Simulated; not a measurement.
**CrAuTe4**

Computed with an electronic-structure code (plane waves, PAW, 420 eV cutoff): PBE, scalar-relativistic, collinear spin, Γ-centred 6×8×4 mesh, 0.05 eV Gaussian smearing; PAW files: the program's generated set soft_2.

```
CELL_PARAMETERS angstrom
5.56261 0.00000 0.04131
0.00000 4.07095 0.00000
-0.08793 0.00000 7.57303
ATOMIC_POSITIONS crystal
Au 0.00000 0.00000 0.00000
Cr 0.00000 0.50000 0.50000
Te 0.78395 0.50000 0.17689
Te 0.70632 0.00000 0.61675
Te 0.21605 0.50000 0.82311
Te 0.29368 0.00000 0.38325
```

The chain of runs began from a structure of the Materials Project database, expanded in volume; all values here are this work's own. Such entries can be computed or ordered models and not known phases.

Magnetic state: ferromagnetic, site spin moments Cr 2.86; Te -0.06 μB.

**Question.** Which orbitals carry the states at the Fermi level, and how many states are there?

**Answer.** Within 0.1 eV of it: Te 5p 65 %, Cr 3d 24 % (shares among the projected shells). The Fermi level sits on a steep edge: the density of states is 0.9, 1.4 and 1.7 states/eV per cell at −0.1, 0 and +0.1 eV.

Density of states (tetrahedra, averaged over 0.3 eV; states/eV per cell of 6 atoms; energy in eV from the Fermi level):

```json
{"E (eV)": "-5.80", "DOS": "6.8"}
{"E (eV)": "-5.50", "DOS": "3.7"}
{"E (eV)": "-5.20", "DOS": "4.8"}
{"E (eV)": "-4.90", "DOS": "6.9"}
{"E (eV)": "-4.60", "DOS": "7.7"}
{"E (eV)": "-4.30", "DOS": "9.3"}
{"E (eV)": "-4.00", "DOS": "5.2"}
{"E (eV)": "-3.70", "DOS": "3.7"}
{"E (eV)": "-3.40", "DOS": "4.4"}
{"E (eV)": "-3.10", "DOS": "5.4"}
{"E (eV)": "-2.80", "DOS": "5.3"}
{"E (eV)": "-2.50", "DOS": "6.1"}
{"E (eV)": "-2.20", "DOS": "6.8"}
{"E (eV)": "-1.90", "DOS": "6.4"}
{"E (eV)": "-1.60", "DOS": "6.3"}
{"E (eV)": "-1.30", "DOS": "7.5"}
{"E (eV)": "-1.00", "DOS": "5.4"}
{"E (eV)": "-0.70", "DOS": "3.4"}
{"E (eV)": "-0.40", "DOS": "1.8"}
{"E (eV)": "-0.10", "DOS": "1.1"}
{"E (eV)": "0.20", "DOS": "2.4"}
{"E (eV)": "0.50", "DOS": "3.5"}
{"E (eV)": "0.80", "DOS": "3.7"}
{"E (eV)": "1.10", "DOS": "3.6"}
{"E (eV)": "1.40", "DOS": "5.4"}
{"E (eV)": "1.70", "DOS": "7.4"}
{"E (eV)": "2.00", "DOS": "3.7"}
{"E (eV)": "2.30", "DOS": "2.5"}
{"E (eV)": "2.60", "DOS": "3.4"}
{"E (eV)": "2.90", "DOS": "1.7"}
{"E (eV)": "3.20", "DOS": "1.6"}
{"E (eV)": "3.50", "DOS": "2.9"}
{"E (eV)": "3.80", "DOS": "1.9"}
{"E (eV)": "4.10", "DOS": "2.2"}
{"E (eV)": "4.40", "DOS": "3.2"}
{"E (eV)": "4.70", "DOS": "2.1"}
{"E (eV)": "5.00", "DOS": "2.6"}
```

 Scalar-relativistic only: spin–orbit splittings of the heavy atoms' levels are missing. The run wasn't fully tested for a lower electronic state. Site moments are of spin, integrated over atomic spheres. No antiparallel order was tried.

The run behind this (6 atoms in its input, 3 SCF iterations) took 2.1 min of wall time on 4 threads of Arm Neoverse V2, with a peak memory of 2.7 GiB. The command was `dft run input.yaml --threads 4 --pin off --max-ram 7168MiB --backend cpu --events-out ev --progress --plain --runs-dir out`. The host was shared with other jobs. The program was a development build.
